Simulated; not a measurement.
The system is Cr3As.

```xyz
4
Lattice="-1.7357 1.7357 4.0907 1.7357 -1.7357 4.0907 1.7357 1.7357 -4.0907" Properties=species:S:1:pos:R:3 pbc="T T T"
As    0.0000    0.0000    0.0000
Cr    0.0000    0.0000    4.0907
Cr    1.7357    0.0000    2.0453
Cr    0.0000    1.7357    2.0453
```

The cell comes from a database or a generator and needn't be the stable form of this composition.

Base run:

```yaml
Program: an electronic-structure code
Functional: LDA
Potentials_or_basis: all-electron LAPW, scalar-relativistic
Cutoff: 285 eV (chosen from the basis error)
Basis_error_allowed: 0.002 eV/atom
k_mesh: 11 × 11 × 11
Occupations: fermi-dirac, width 0.05 eV
Spin: collinear spin, ferromagnetic start
Starting_moments: "[0.0, 3.0, 3.0, 3.0] μB"
```

Its results: pressure -15.1 GPa; net moment 0.71 μB per cell; site moments As -0.01; Cr +0.87, -0.09 μB.

Problem. The run is repeated on the same cell with these changes: functional from LDA to r2SCAN. What comes out?

Solution. Pressure 12.7 GPa; net moment 1.68 μB per cell; site moments As -0.06; Cr +2.12, +2.17, -2.59 μB.

Caveats: the starting moments weren't kept; only a ferromagnetic start was run, and an antiferromagnetic order may lie lower in energy (some runs).

Wall times with 4 atoms in the input: LDA band structure, 36 s; r2SCAN band structure, 3.7 min. They ran on 4 threads of Intel Xeon 6975P-C (Granite Rapids). The times give a sense of scale, and aren't a controlled comparison. The hosts were shared with other jobs. The program was a development build.
